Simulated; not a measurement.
A plane-wave DFT run (scalar-relativistic PAW potentials unless the input names others): input and command.

```yaml
crystal:
  lattice:
    - [3.5425355793, 0.0, 0.0]
    - [0.0, 3.5425355793, 0.0]
    - [0.0, 0.0, 5.1014665207]
  atoms:
    - { symbol: Fe, position: [0.0, 0.0, 0.0] }
    - { symbol: Fe, position: [0.5, 0.5, 0.0] }
    - { symbol: S, position: [0.0, 0.5, 0.2362549512] }
    - { symbol: S, position: [0.5, 0.0, 0.7637450488] }
basis:
  ecutwfc: 420
kpoints:
  mp_grid: { grid: [12, 12, 10] }
hamiltonian:
  xc: pbesol
scf:
  occupations: { method: gaussian, width: 0.1 }
  max_iter: 1
output:
  forces: true
  eigenvalues: true
  stress: true
```

```bash
dft run input.yaml --threads 1 --pin off --max-ram 2560MiB --backend cpu --events-out ev --progress --plain --runs-dir out
```

Abridged log:
```
Pseudopotentials: kind: paw
Pseudopotential: Fe, paw, valence charge 16, recommended cutoff 420 eV (normal)
Pseudopotential: S, paw, valence charge 6, recommended cutoff 420 eV (normal)
Functional definition: PBEsol
Crystal: 4 atoms, lattice volume = 64.021 Å³
Basis set: ecut = 420 eV, 1253 PW (Γ), exchange–correlation on 48×48×72 points (8 copies of the dense FFT grid, shifted against one another)
Bands: 27, of which v1, the nominal top of the filled ones, is band 22 counted from 1 (21 counted from 0)
Symmetry: 16 space group operations
Space group: P4/nmm (ITA 129), of the structure as read, at distance tolerance 4.0e-5 Å
k-points: 168 of 1440
Initial density: superposition of atomic densities (neutral atoms: chi_scale 0, normalization atom), corrected by the library's trained network
Initial wavefunctions: pseudopotential atomic-orbital guess
Functional: x = pbesol(κ = 0.804, μ = 0.12345679), c = pbesol(β = 0.046)
SCF iter   1: F=—  HF=-10669.916042 eV  |F-HF|=—  |Δ(HF+E_count)|=         —  Δρ=1.04e-2  dr2=4.84e-2  ethr=1.77e-3  ⟨swp⟩=5.1  Hψ=44109  notcnv=0
```

**Question.** What is wrong with this input?

**Answer.** The fault is too few SCF iterations (scf.max_iter: not typed → 1, the first being the value of the sound run). Setting it back cures it. The log, from which this was withheld above, says: «Error: did not converge after 1 iterations: dr2 = 4.84e-2 (threshold 1.00e-7), under the density mixer `msr1`, which `scf.mixing.algorithm: auto` chose by the deck's other keys (type `scf.mixing.algorithm: msr1` to keep it); raise `scf.max_iter`, which need not help a stalled SCF, or adjust the mixing (`scf.mixing`) or, under a smearing, its width (`scf.occupations.width` …» The run stopped without converging. A reference run on usual settings, whose relaxation ended at this geometry, converged, and the end of its own relaxation has pressure 0.00 GPa, largest force 0.000 eV/Å, no gap on the mesh.

The run took 4.3 s on 1 thread of Intel(R) Xeon(R) Platinum 8488C (Sapphire Rapids), on a shared host, peak memory 0.51 GiB.